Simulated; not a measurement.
# WS2: relaxation of cell and atoms with RPBE

Aim: the relaxation of cell and atoms of WS2 with RPBE.

Program: an electronic-structure code. These are calculated values, not measurements. Logs are shortened: lines on timing, memory, paths and dates and some standing lists are left out, and cuts for length are marked.

## (1) Starting point

The cell holds a slab with vacuum, 9 atoms: a = 3.183 Å, b = 3.183 Å, c = 28.532 Å, α = 90.00°, β = 90.00°, γ = 120.00°.

## (2) Relaxation of cell and atoms, RPBE

File input.yaml:

```yaml
crystal:
  lattice:
    - [3.1829541699, 0.0, 0.0]
    - [-1.591477085, 2.7565191702, 0.0]
    - [0.0, 0.0, 28.53221786]
  atoms:
    - { symbol: W, position: [0.6666666667, 0.3333333333, 0.43436168] }
    - { symbol: W, position: [0.6666666667, 0.3333333333, 0.88553378] }
    - { symbol: W, position: [0.0, 0.0, 0.65928643] }
    - { symbol: S, position: [0.6666666667, 0.3333333333, 0.60462521] }
    - { symbol: S, position: [0.0, 0.0, 0.37971025] }
    - { symbol: S, position: [0.0, 0.0, 0.83084828] }
    - { symbol: S, position: [0.6666666667, 0.3333333333, 0.71395221] }
    - { symbol: S, position: [0.0, 0.0, 0.48903042] }
    - { symbol: S, position: [0.0, 0.0, 0.94018573] }
hamiltonian:
  xc: rpbe
  pseudopotentials: { kind: paw }
kpoints:
  mp_grid: { grid: [10, 10, 1] }
scf:
  occupations: { method: fermi_dirac, width: 0.05 }
output:
  forces: true
  stress: true
  eigenvalues: true
relax:
  f_tol: 0.01
  max_steps: 40
  cell: { stress_tol: 0.05 }
```

Potentials or basis: built-in PAW.

Command:

```
dft run input.yaml --threads 4 --pin off --max-ram 11264MiB --backend cpu --events-out ev --progress --plain --runs-dir out
```

What it wrote:

```text
Warning: RAYON_NUM_THREADS=4 ignored (pool sized by the plan → 4); use --threads N
Engine: dft, aarch64-unknown-linux-gnu
Pseudopotentials: kind: paw
Pseudopotential: W, paw, valence charge 14, recommended cutoff 420 eV (normal), W.paw
Pseudopotential: S, paw, valence charge 6, recommended cutoff 420 eV (normal), S.paw
Functional definition: RPBE
  parameter kappa = 0.804
  parameter beta = 0.06672455060314922
  exchange = rpbe_x(kappa = kappa, mu = beta*pi^2/3)
  correlation = pbe_c(beta = beta)
Crystal: 9 atoms, lattice volume = 250.338 Å³
Basis set: ecut = 420 eV, 4931 PW (Γ), exchange–correlation on 48×48×384 points (8 copies of the dense FFT grid, shifted against one another)
Bands: 48, of which v1, the nominal top of the filled ones, is band 39 counted from 1 (38 counted from 0)
Symmetry: 6 space group operations
Space group: P3m1 (ITA 156), of the structure as read, at distance tolerance 6.3e-5 Å
k-points: 14 of 100 (time reversal used)
Non-local potential: W, projectors of the file, l = 0: 3, l = 1: 2, l = 2: 2, l = 3: 1
Non-local potential: S, projectors of the file, l = 0: 2, l = 1: 2, l = 2: 2
PAW form: soft (Blöchl's): semilocal exchange-correlation on the pseudo side does not see the compensation charge
PAW frozen core: W, regenerated for the run's functional, and the local potential with it (the file was generated under x = pbe(κ = 0.804, μ = 0.2195149727645171), c = pbe(β = 0.06672455060314922))
PAW frozen core: S, regenerated for the run's functional, and the local potential with it (the file was generated under x = pbe(κ = 0.804, μ = 0.2195149727645171), c = pbe(β = 0.06672455060314922))
PAW one-centre angular grid: W, 590 points (default); XC on 64 Gauss nodes
PAW one-centre angular grid: S, 110 points (default); XC on 64 Gauss nodes
Initial density: superposition of atomic densities (neutral atoms: chi_scale 0, normalization atom), corrected by the library's trained network
Initial wavefunctions: pseudopotential atomic-orbital guess
Functional: x = rpbe, c = pbe(β = 0.06672455060314922)
SCF iter   1: F=—  HF=-36632.984103 eV  |F-HF|=—  |Δ(HF+E_count)|=         —  Δρ=4.64e-3  dr2=8.15e-2  ethr=1.77e-3  ⟨swp⟩=8.0  Hψ=3218  notcnv=0
preconditioner: auto → Resta (q_TF=auto, 2.246 Å⁻¹)  ε∞=5.2  [insulator: Δε(μ)=1.450 eV  Ē_g=8.372 eV  σ=0.050 eV  W_gap=1.00  n_scr=20 (ndim 8)  ℏωp=17.2 eV  f_vac=0.334  D(μ)=0.00/eV (n_scr^D=0)  ε∞_Penn≈5.2  vacuum switching on, ρ_ref=5.1e-3 e/Å³]
SCF iter   2: F=—  HF=-36632.991058 eV  |F-HF|=—  |Δ(HF+E_count)|=   6.96e-3  Δρ=2.50e-3  dr2=9.33e-3  ethr=1.04e-4  ⟨swp⟩=2.4  Hψ=1202  notcnv=0  defer=26
SCF iter   3: F=—  HF=-36632.997883 eV  |F-HF|=—  |Δ(HF+E_count)|=   6.83e-3  Δρ=1.40e-3  dr2=2.70e-3  ethr=1.20e-5  ⟨swp⟩=2.2  Hψ=1002  notcnv=0  defer=26
SCF iter   4: F=—  HF=-36633.001146 eV  |F-HF|=—  |Δ(HF+E_count)|=   3.26e-3  Δρ=6.42e-4  dr2=8.07e-4  ethr=3.46e-6  ⟨swp⟩=2.0  Hψ=986  notcnv=0  defer=26
SCF iter   5: F=—  HF=-36633.001930 eV  |F-HF|=—  |Δ(HF+E_count)|=   7.84e-4  Δρ=1.52e-4  dr2=1.07e-4  ethr=1.03e-6  ⟨swp⟩=2.0  Hψ=982  notcnv=0  defer=26
SCF iter   6: F=—  HF=-36633.001976 eV  |F-HF|=—  |Δ(HF+E_count)|=   4.56e-5  Δρ=2.91e-5  dr2=5.79e-6  ethr=1.37e-7  ⟨swp⟩=2.1  Hψ=1041  notcnv=0  defer=26
SCF iter   7: F=—  HF=-36633.002013 eV  |F-HF|=—  |Δ(HF+E_count)|=   3.74e-5  Δρ=9.19e-6  dr2=3.49e-7  ethr=7.42e-9  ⟨swp⟩=2.7  Hψ=1265  notcnv=0  defer=26
SCF iter   8: F=-36633.002014 eV  HF=-36633.002014 eV  |F-HF|=4.68e-9  |Δ(HF+E_count)|=   6.71e-7  Δρ=3.35e-6  dr2=6.31e-8  ethr=1.28e-10  ⟨swp⟩=12.6  Hψ=3653  notcnv=0
SCF 1 converged in 8 iterations: F = -36633.002014 eV  dr2 = 6.31e-8
relax step   1: F+E_penalty+E_count = -36633.00201381 eV  Δ(F+E_penalty+E_count) = +0.000e0 eV  max|allowed force component| = 4.516e-1 eV/Å  Δτ_max = 0.0000 Å  P = +2.924 GPa  Ω = 250.338 Å³  (8 SCF iters, dr2 threshold 1.00e-7 eV, accepted)
Crystal: 9 atoms, lattice volume = 268.901 Å³
Basis set: ecut = 420 eV, 5343 PW (Γ), exchange–correlation on 48×48×384 points (8 copies of the dense FFT grid, shifted against one another)
Initial density: handed on by an earlier stage of this run
Initial wavefunctions: those handed on with the density
iter 1 solved again at ethr=3.19e-4 eV; its pass at ethr=3.10e-3 eV (dr2=2.49e-1 eV) is discarded
SCF iter   1: F=—  HF=-36633.139408 eV  |F-HF|=—  |Δ(HF+E_count)|=         —  Δρ=1.04e-2  dr2=2.51e-1  ethr=3.19e-4  ⟨swp⟩=2.1  Hψ=3696  notcnv=0
preconditioner: auto → Resta (q_TF=auto, 2.220 Å⁻¹)  ε∞=5.1  [insulator: Δε(μ)=1.400 eV  Ē_g=8.187 eV  σ=0.050 eV  W_gap=1.00  n_scr=20 (ndim 8)  ℏωp=16.6 eV  f_vac=0.369  D(μ)=0.00/eV (n_scr^D=0)  ε∞_Penn≈5.1  vacuum switching on, ρ_ref=4.9e-3 e/Å³]
[... 259 lines left out ...]
iter 1 solved again at ethr=9.55e-7 eV; its pass at ethr=3.10e-3 eV (dr2=7.45e-4 eV) is discarded
SCF iter   1: F=—  HF=-36633.218464 eV  |F-HF|=—  |Δ(HF+E_count)|=         —  Δρ=9.01e-5  dr2=1.83e-6  ethr=9.55e-7  ⟨swp⟩=4.0  Hψ=5121  notcnv=0
eigensolver tolerance schedule: the retry pair's looser diagonalisation over-reported the residual by 405.70 of it (diagonalisation noise at 0.14 of the residual, at the tolerance the schedule requests for it); recorded, not acted on — ethr = c·dr2/N_el stays at c = 1.0e-1
preconditioner: auto → Resta (q_TF=auto, 2.234 Å⁻¹)  ε∞=5.3  [insulator: Δε(μ)=1.855 eV  Ē_g=8.229 eV  σ=0.050 eV  W_gap=1.00  n_scr=20 (ndim 8)  ℏωp=17.0 eV  f_vac=0.357  D(μ)=0.00/eV (n_scr^D=0)  ε∞_Penn≈5.3  vacuum switching on, ρ_ref=4.9e-3 e/Å³]
SCF iter   2: F=—  HF=-36633.218537 eV  |F-HF|=—  |Δ(HF+E_count)|=   7.34e-5  Δρ=4.56e-5  dr2=3.22e-7  ethr=2.35e-9  ⟨swp⟩=3.8  Hψ=1643  notcnv=0
SCF iter   3: F=—  HF=-36633.218777 eV  |F-HF|=—  |Δ(HF+E_count)|=   2.40e-4  Δρ=1.46e-5  dr2=6.75e-8  ethr=4.13e-10  ⟨swp⟩=3.5  Hψ=1530  notcnv=0
SCF iter   4: F=—  HF=-36633.218812 eV  |F-HF|=—  |Δ(HF+E_count)|=   3.50e-5  Δρ=3.00e-6  dr2=8.44e-8  ethr=8.66e-11  ⟨swp⟩=3.4  Hψ=1500  notcnv=0
SCF iter   5: F=—  HF=-36633.218813 eV  |F-HF|=—  |Δ(HF+E_count)|=   9.48e-7  Δρ=7.31e-7  dr2=5.12e-9  ethr=8.66e-11  ⟨swp⟩=2.1  Hψ=902  notcnv=0
SCF iter   6: F=—  HF=-36633.218813 eV  |F-HF|=—  |Δ(HF+E_count)|=   8.79e-9  Δρ=2.28e-7  dr2=4.92e-10  ethr=6.56e-12  ⟨swp⟩=2.4  Hψ=1049  notcnv=0
SCF iter   7: F=—  HF=-36633.218813 eV  |F-HF|=—  |Δ(HF+E_count)|=   5.11e-9  Δρ=1.65e-7  dr2=2.49e-10  ethr=1.00e-12  ⟨swp⟩=3.1  Hψ=1137  notcnv=0
SCF iter   8: F=-36633.218813 eV  HF=-36633.218813 eV  |F-HF|=1.08e-9  |Δ(HF+E_count)|=   1.14e-9  Δρ=4.49e-8  dr2=1.52e-11  ethr=1.00e-12  ⟨swp⟩=4.8  Hψ=2914  notcnv=0
SCF 18 converged in 8 iterations: F = -36633.218813 eV  dr2 = 1.52e-11
relax step  18: F+E_penalty+E_count = -36633.21881287 eV  Δ(F+E_penalty+E_count) = -1.061e-3 eV  max|allowed force component| = 3.766e-3 eV/Å  Δτ_max = 0.0000 Å  P = +0.007 GPa  Ω = 258.599 Å³  stress off target by 1.12e-2 GPa  SCF on the basis re-selected at this cell (its energy is not comparable with the rows above)  (8 SCF iters)
basis re-selected at this cell: Δ(F+E_penalty+E_count) = -1.061e-3 eV, ΔP = -0.000 GPa vs the last step (what re-selecting the basis moved, of the pressure what is left beyond the Pulay correction that the steps carried, after the strain that the cell walked since its last selection, with what the two solves' SCF thresholds leave and, on support functions, any second-order correction that the steps lacked; it is no measure of the basis error at this ecutwfc). The dense FFT grid was sized anew with the basis: this SCF ran on 24×24×200 points, the steps before it on 24×24×192, so part of this shift can come from that change (see relax.cell in the input reference). This SCF's stress stands 1.12e-2 GPa from its target on what of the cell is left free (relax.cell.stress_tol is 5.00e-2 GPa) and its largest allowed force component is 3.77e-3 eV/Å (relax.f_tol is 1.00e-2 eV/Å): within both
SCF converged after 8 iterations
Free energy (F): -36633.218813 eV
Harris-Foulkes:  -36633.218813 eV  (|F-HF|=1.08e-9)
Internal energy: -36633.218813 eV  (E = F + TS)
E sigma→0 (E₀):  -36633.218813 eV
Fermi energy:    5.713365 eV
--- Per-component energies (eV) ---
  E_band       = -1049.772307
  E_kinetic    = 1990.554053
  E_local      = -19986.924770  (includes V_loc(G=0)·N_el)
  E_nonlocal   = 166.457453
  E_hartree    = 9210.366174
  E_xc         = -1385.710177
  E_vxc        = -1240.252004  (∫ρ·V_xc dr)
  E_paw        = -29345.456679  (= ΣΔE_a)
  E_vpaw       = -400.338950  (= ΣTr[D̂ρ^β])
  E_aug_tail   = -0.000175  (compensation charges beyond the density's cutoff)
  E_ewald      = 2717.767441
  E_core_change = -0.272132  (= ΣΔE_core)
  E_smearing   = -0.000000  (= −TS)
  E_closure    = 0.000000  (closes the sum)
  Σ components = -36633.218813   (vs F -36633.218813, Δ=0.00e0)
--- Forces (eV/Å), atoms counted from 1 ---
  atom   1  W      0.00000000    -0.00000000    -0.00222024
  atom   2  W      0.00000000    -0.00000000     0.00216575
  atom   3  W     -0.00000000     0.00000000     0.00008093
  atom   4  S     -0.00000000    -0.00000000     0.00343658
  atom   5  S     -0.00000000    -0.00000000     0.00052877
  atom   6  S      0.00000000     0.00000000    -0.00147630
  atom   7  S      0.00000000     0.00000000    -0.00376568
  atom   8  S      0.00000000     0.00000000     0.00147021
  atom   9  S     -0.00000000     0.00000000    -0.00022142
  max |Σ_I F_I| component: 1.41e-6 eV/Å
--- Stress (GPa, compression-positive) ---
        0.011248       0.000000      -0.000000
       -0.000000       0.011248       0.000000
       -0.000000       0.000000      -0.001550
  P = ⅓ Tr σ = 0.0070 GPa (0.070 kbar)
--- Band table (eV; the first three rows and the last of 14) ---
  k-point 0: bands = ["-69.2787", "-69.2787", "-69.2787", "-33.5247", "-33.5247", "-33.5246", "-33.4014", "-33.4014", "-33.4014", "-33.4014", "-33.4013", "-33.4013", "-9.8837", "-9.8830", "-9.8813", "-8.2933", "-8.2909", "-8.2885", "-1.4801", "-1.4639", "-1.4473", "1.9198", "1.9198", "1.9199", "1.9199", "1.9214", "1.9214", "2.6383", "2.7147", "2.7948", "3.1160", "3.1160", "3.1160", "3.1160", "3.1172", "3.1172", "4.7029", "4.7721", "4.8384", "7.5708", "7.5708", "7.5709", "7.5709", "7.5709", "7.5709", "7.7115", "7.7115", "7.7126"]
  k-point 1: bands = ["-69.2773", "-69.2773", "-69.2773", "-33.5195", "-33.5194", "-33.5194", "-33.4307", "-33.4307", "-33.4306", "-33.4082", "-33.4082", "-33.4082", "-9.7269", "-9.7263", "-9.7246", "-8.2355", "-8.2332", "-8.2309", "-1.2917", "-1.2756", "-1.2590", "1.5140", "1.5141", "1.5155", "2.0722", "2.0723", "2.0737", "2.1445", "2.1810", "2.2170", "2.8745", "2.8746", "2.8757", "3.3316", "3.3650", "3.4032", "4.6211", "4.6718", "4.7194", "7.3398", "7.3766", "7.4156", "7.4548", "7.4708", "7.4792", "7.5771", "7.5783", "7.5790"]
  k-point 2: bands = ["-69.2737", "-69.2736", "-69.2736", "-33.5067", "-33.5066", "-33.5065", "-33.5057", "-33.5057", "-33.5057", "-33.4261", "-33.4261", "-33.4260", "-9.2917", "-9.2911", "-9.2895", "-8.0756", "-8.0738", "-8.0718", "-0.8190", "-0.8038", "-0.7880", "0.6606", "0.6610", "0.6626", "1.3777", "1.3948", "1.4119", "2.3561", "2.3562", "2.3574", "2.4748", "2.4749", "2.4763", "3.2428", "3.2777", "3.3141", "4.2306", "4.2465", "4.2611", "6.9770", "7.0505", "7.1280", "7.3251", "7.3265", "7.3275", "7.5831", "7.6221", "7.6608"]
  k-point 13: bands = ["-69.2625", "-69.2625", "-69.2625", "-33.6392", "-33.6391", "-33.6390", "-33.5755", "-33.5754", "-33.5753", "-33.4637", "-33.4637", "-33.4637", "-7.6200", "-7.6199", "-7.6189", "-7.4478", "-7.4477", "-7.4471", "-0.7906", "-0.7900", "-0.7885", "-0.6579", "-0.6576", "-0.6566", "0.5490", "0.5490", "0.5497", "0.9514", "0.9545", "0.9579", "1.4935", "1.4980", "1.5023", "2.5040", "2.5056", "2.5067", "4.6093", "4.6114", "4.6138", "6.6939", "6.6945", "6.6958", "8.1361", "8.1643", "8.1925", "8.5165", "8.5342", "8.5498"]
--- Relaxed structure (17 steps of the walk, 17 accepted, 1 SCFs on fresh bases) ---
  F+E_penalty+E_count = -36633.21881287 eV   max|allowed force component| = 3.766e-3 eV/Å   (the final SCF, on the basis selected at the relaxed cell)
  cell:  # Å, volume = 258.5994 Å³
    - [3.210207137247268, 2.9114781136757354e-11, 9.034330465514095e-18]
    - [-1.605103568648848, 2.7801209322516947, -6.515481807950019e-18]
    - [8.098435330932857e-17, -2.0684203647435114e-17, 28.97548378683505]
  atoms:
    - { symbol: W, position: [0.6666666666666666, 0.33333333333333326, 0.3764056717896559] }
    - { symbol: W, position: [0.6666666666666666, 0.33333333333333326, 0.9427849428801751] }
    - { symbol: W, position: [-2.3060283748242354e-17, -2.3252507105986103e-19, 0.6599873616403164] }
    - { symbol: S, position: [0.6666666666666666, 0.33333333333333326, 0.6057028940242178] }
    - { symbol: S, position: [-8.106563339040047e-17, 1.9102591477203598e-17, 0.32212673559709176] }
    - { symbol: S, position: [3.3627636682409524e-17, -1.9128498548801317e-17, 0.8885098895782284] }
    - { symbol: S, position: [0.6666666666666666, 0.33333333333333326, 0.714272161546572] }
    - { symbol: S, position: [-8.182782806315984e-17, 1.9356656368134922e-17, 0.4306810435765552] }
    - { symbol: S, position: [3.284734091371122e-17, -1.886839995922341e-17, 0.9970632893671874] }
```

Run time: 1.7 min. Hardware: 4 threads of Arm Neoverse V1, shared host; peak memory 0.68 GiB.

Results:

| Item | Value |
| --- | --- |
| Free energy | -36633.2188 eV |
| Relaxed volume | 28.73 Å³/atom |
| Relaxed cell | a = 3.210 Å, b = 3.210 Å, c = 28.975 Å, α = 90.00°, β = 90.00°, γ = 120.00° |
| Space group after relaxing (to 0.05 Å) | P-6m2 (No. 187) |
| Energy gained by relaxing | 24.1 meV/atom |
| Ionic steps | 18 |
| Largest force after relaxing | 0.004 eV/Å |
| Band gap on the k mesh | 1.86 eV, indirect (least direct gap 2.08 eV) |

Forces on the atoms (eV/Å):
```
W    0.000  0.000 -0.002
W    0.000  0.000  0.002
W    0.000  0.000  0.000
S    0.000  0.000  0.003
S    0.000  0.000  0.001
S    0.000  0.000 -0.001
S    0.000  0.000 -0.004
S    0.000  0.000  0.001
S    0.000  0.000  0.000
```

The path:
```tsv
step	energy change (eV)	largest force (eV/Å)	volume (Å³)
1	0.0000	0.4516	250.34
2	-0.1155	0.1134	268.90
3	-0.1777	0.0375	269.79
4	-0.1991	0.0209	274.04
5	-0.2075	0.0194	279.04
6	-0.2093	0.0227	282.10
7	-0.2096	0.0120	283.31
8	-0.2098	0.0035	283.58
9	-0.2101	0.0086	283.36
10	-0.2109	0.0179	281.64
11	-0.2120	0.0065	278.47
12	-0.2132	0.0101	273.05
13	-0.2139	0.0157	270.02
14	-0.2147	0.0101	265.51
15	-0.2151	0.0097	263.31
16	-0.2154	0.0089	260.73
17	-0.2157	0.0036	258.60
18	-0.2168	0.0038	258.60
```

Final structure:
```yaml
crystal:
  lattice:
    - [3.21021, 0.00000, 0.00000]
    - [-1.60510, 2.78012, 0.00000]
    - [0.00000, 0.00000, 28.97548]
  atoms:
    - { symbol: W, position: [0.66667, 0.33333, 0.37641] }
    - { symbol: W, position: [0.66667, 0.33333, 0.94278] }
    - { symbol: W, position: [0.00000, 0.00000, 0.65999] }
    - { symbol: S, position: [0.66667, 0.33333, 0.60570] }
    - { symbol: S, position: [0.00000, 0.00000, 0.32213] }
    - { symbol: S, position: [0.00000, 0.00000, 0.88851] }
    - { symbol: S, position: [0.66667, 0.33333, 0.71427] }
    - { symbol: S, position: [0.00000, 0.00000, 0.43068] }
    - { symbol: S, position: [0.00000, 0.00000, 0.99706] }
```

Caveat: the plane-wave basis is chosen anew once the cell has moved, so the energies of steps on either side of that aren't comparable; spin-orbit coupling is left out, which moves the levels of the heavy elements; the PAW data sets come from PBE, with cores solved anew for the run's functional, which leaves a small shift of forces and pressure.
